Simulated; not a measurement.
Write the native input for the program that does the following.

```yaml
Task: relaxation of cell and atoms
Functional: PBEsol
Dispersion: D3(BJ)-ATM
Potentials_or_basis: built-in PAW
Cutoff: "420 eV (not typed: the program's choice for these potentials)"
k_mesh: 8 × 8 × 5
Occupations: fermi-dirac, width 0.05 eV
Spin: no spin polarisation
```

The system is SnPt.

```
Pt Sn
1.0
     4.10140    0.00000    0.00000
    -2.05070    3.55192    0.00000
     0.00000    0.00000    5.44050
Pt Sn
2 2
Direct
  0.00000 0.00000 0.50000
  0.00000 0.00000 0.00000
  0.66667 0.33333 0.75000
  0.33333 0.66667 0.25000
```

One way to write it, as run:

input.yaml

```yaml
crystal:
  lattice:
    - [4.1014, 0.0, 0.0]
    - [-2.0507, 3.5519165911, 0.0]
    - [0.0, 0.0, 5.4405]
  atoms:
    - { symbol: Pt, position: [0.0, 0.0, 0.5] }
    - { symbol: Pt, position: [0.0, 0.0, 0.0] }
    - { symbol: Sn, position: [0.6666666667, 0.3333333333, 0.75] }
    - { symbol: Sn, position: [0.3333333333, 0.6666666667, 0.25] }
hamiltonian:
  xc: pbesol
  pseudopotentials: { kind: paw }
  dispersion: d3bjatm
kpoints:
  mp_grid: { grid: [8, 8, 5] }
scf:
  occupations: { method: fermi_dirac, width: 0.05 }
output:
  forces: true
  stress: true
  eigenvalues: true
relax:
  f_tol: 0.01
  max_steps: 40
  cell: { stress_tol: 0.05 }
```

Potentials or basis: built-in PAW.

Run with:

```console
$ dft run input.yaml --threads 2 --pin off --max-ram 5632MiB --backend cpu --events-out ev --progress --plain --runs-dir out
```

It gave:

- Relaxed volume: 19.55 Å³/atom
- Relaxed cell: a = 4.086 Å, b = 4.086 Å, c = 5.407 Å, α = 90.00°, β = 90.00°, γ = 120.00°
- Space group after relaxing (to 0.05 Å): P6_3/mmc (No. 194)
- Energy gained by relaxing: 1.9 meV/atom
- Ionic steps: 4
- Pressure after relaxing: 0.0 GPa
- Band gap on the k mesh: none (metal or under the smearing width)

Caveat: the plane-wave basis is chosen anew once the cell has moved, so the energies of steps on either side of that aren't comparable; pairwise dispersion overbinds metals, which lowers pressure and volume; the PAW data sets come from PBE, with cores solved anew for the run's functional, which leaves a small shift of forces and pressure.

Run time: 15 s on 2 threads of Arm Neoverse V2, with other jobs on the host, peak memory 0.41 GiB.
